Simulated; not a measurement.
Single points with PBE, PAW, spin-restricted, at the geometries given.

Task: Rank them by band gap on the k mesh, smallest first (a metal counts as zero).
A.
MgTe (420 eV, 7×7×4 mesh on the cell that ran, as a rule the primitive one, fermi-dirac 0.1 eV)
```
Mg Te
1.0
     2.29562    3.97614    0.00000
    -2.29562    3.97614    0.00000
     0.00000    0.00000    7.44555
Mg Te
2 2
Direct
  0.33333 0.33333 0.00000
  0.66667 0.66667 0.50000
  0.33333 0.33333 0.38500
  0.66667 0.66667 0.88500
```
B.
YBRh3 (420 eV, 8×8×8 mesh on the cell that ran, as a rule the primitive one, fermi-dirac 0.1 eV)
```cif
data_structure
_symmetry_space_group_name_H-M 'Pm-3m'
_symmetry_Int_Tables_number 221
_cell_length_a 4.2300
_cell_length_b 4.2300
_cell_length_c 4.2300
_cell_angle_alpha 90.000
_cell_angle_beta 90.000
_cell_angle_gamma 90.000
_cell_volume 75.69
loop_
_atom_site_label
_atom_site_type_symbol
_atom_site_symmetry_multiplicity
_atom_site_Wyckoff_symbol
_atom_site_fract_x
_atom_site_fract_y
_atom_site_fract_z
_atom_site_occupancy
Y1 Y 1 a 0.00000 0.00000 0.00000 1
Rh1 Rh 3 c 0.00000 0.50000 0.50000 1
B1 B 1 b 0.50000 0.50000 0.50000 1
```
C.
BaBiO3 (420 eV, 5×5×5 mesh on the cell that ran, as a rule the primitive one, fermi-dirac 0.1 eV)
```
Ba Bi O
1.0
     3.10644    3.09721    4.37312
     3.10644   -3.09721    4.37312
     3.14136    3.09721   -4.37312
Ba Bi O
2 2 6
Direct
  0.24900 0.50340 0.25440
  0.75100 0.49660 0.74560
  0.00000 0.00000 0.00000
  0.50000 0.00000 0.50000
  0.26110 0.06640 0.80530
  0.73890 0.93360 0.19470
  0.22253 0.00430 0.29777
  0.29347 0.47970 0.70223
  0.77747 0.99570 0.70223
  0.70653 0.52030 0.29777
```

Result: B (metal), C (0.53 eV), A (2.35 eV).

Origins: MgTe, a database entry at a rescaled volume; BaBiO3, a database entry at a rescaled volume; YBRh3, a database entry at a rescaled volume. Caveats for one or more cells: no spin-orbit coupling, which can shift this gap by tenths of an eV; the mesh misses a band edge that the path finds; many states at the Fermi level without spin polarisation, so a magnetic state may lie lower.

Cost: 3 timed runs behind this (inputs of 4 to 10 atoms) needed 39 to 66 s of wall time each, on one thread (processor not recorded). Launch command of the longest: `dft run input.yaml --threads 1 --pin off --max-ram 2560MiB --backend cpu --events-out ev --progress --plain --runs-dir out`. The program was a development build.
